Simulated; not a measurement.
## Cu2O with Cl replacing O: field gradients at two levels of theory

Cell: a supercell of Cu2O (cuprite type, Pn-3m) built from a structure deposited in the COD, with the ions relaxed around the defect (PBE).

```cif
data_Cu32ClO15
_symmetry_space_group_name_H-M 'P-43m'
_symmetry_Int_Tables_number 215
_cell_length_a 8.5200
_cell_length_b 8.5200
_cell_length_c 8.5200
_cell_angle_alpha 90.000
_cell_angle_beta 90.000
_cell_angle_gamma 90.000
loop_
_atom_site_label
_atom_site_type_symbol
_atom_site_symmetry_multiplicity
_atom_site_Wyckoff_symbol
_atom_site_fract_x
_atom_site_fract_y
_atom_site_fract_z
Cu1 Cu 4 e 0.1419 0.1419 0.1419
Cu2 Cu 12 i 0.1245 0.1245 0.6253
Cu4 Cu 12 i 0.1300 0.6188 0.6188
Cu8 Cu 4 e 0.6257 0.6257 0.6257
Cl Cl 1 a 0.0000 0.0000 0.0000
O34 O 3 d 0.0000 0.0000 0.5000
O36 O 3 c 0.0000 0.5000 0.5000
O40 O 1 b 0.5000 0.5000 0.5000
O41 O 4 e 0.2650 0.2650 0.2650
O42 O 4 e 0.2484 0.2484 0.7516
```

One atom of each set is listed.

First run. Computed with an electronic-structure code: DFT, PBE, plane waves and PAW, scalar-relativistic, 420 eV cutoff, Γ-centred 2×2×2 k-points, Fermi–Dirac smearing 0.01 eV, cell charge +1.

```json
{"site": "Cu1", "V_zz (10²¹ V/m²)": "-4.90", "η": "0.00"}
{"site": "Cu2", "V_zz (10²¹ V/m²)": "-5.45", "η": "0.15"}
{"site": "Cu4", "V_zz (10²¹ V/m²)": "-6.09", "η": "0.05"}
{"site": "Cu8", "V_zz (10²¹ V/m²)": "-5.29", "η": "0.00"}
{"site": "Cl", "V_zz (10²¹ V/m²)": "0.00", "η": "–"}
{"site": "O34", "V_zz (10²¹ V/m²)": "0.66", "η": "0.00"}
{"site": "O36", "V_zz (10²¹ V/m²)": "0.79", "η": "0.00"}
{"site": "O41", "V_zz (10²¹ V/m²)": "-0.71", "η": "0.00"}
{"site": "O42", "V_zz (10²¹ V/m²)": "0.11", "η": "0.00"}
```

Second run. The same atoms and settings, except that the functional is r2SCAN and the cutoff is 500 eV.

(1) What does the second run give?

Answers

(1) 

```tsv
site	V_zz	η	change of V_zz
Cu1	-7.43	0.00	-2.53
Cu2	-7.98	0.11	-2.53
Cu4	-8.70	0.04	-2.61
Cu8	-7.78	0.00	-2.49
Cl	0.00	–	0.00
O34	0.68	0.00	+0.02
O36	0.73	0.00	-0.06
O41	-0.72	0.00	-0.01
O42	0.11	0.00	0.00
```

The largest change of V_zz is on Cu4, from -6.09 to -8.70. In per cent, |V_zz| changes by +43 to +52 on Cu, -7 to +3 on O (all sites that start above 0.5). Other sites without a gradient aren't listed.

The defect repeats with the cell of 48 atoms, so it feels its images: sites between two images don't show the values beside a lone defect, and zeros or small values of η there can come from the images' arrangement. Cu carries a gradient in the pure host already, so the values there aren't the defect's effect alone. The relaxation keeps the site symmetry -43m of the start, so the impurity can't leave its site; a start off the site could end lower. A uniform background compensates the cell's charge. Semilocal functionals underestimate gradients at Cu(I) with two or three neighbours, in Cu₂O by a fifth to nearly a half.
For the first run: With a gap of 0.6 eV on this mesh, small gradients can still move by 0.1 × 10²¹ V/m² or more as the k-mesh gets denser. The cell keeps the host's lattice, where the PBE pressure is 7 GPa (in a charged cell this depends on the convention for the mean potential).
For the second run: With a gap of 0.8 eV on this mesh, small gradients can still move by 0.1 × 10²¹ V/m² or more as the k-mesh gets denser.

Run times: of two timed runs behind this (inputs of 48 atoms), the shorter took 92 s of wall time and the longer 3.5 min, on 4 threads of Arm Neoverse V1 or Intel Xeon Platinum 8259CL (Skylake/Cascade Lake). Launch command: `dft run input.yaml --threads 4 --pin off --max-ram 8192MiB --backend cpu --events-out ev --progress --plain --runs-dir out`. The machines were shared with other jobs. The program was a development build.
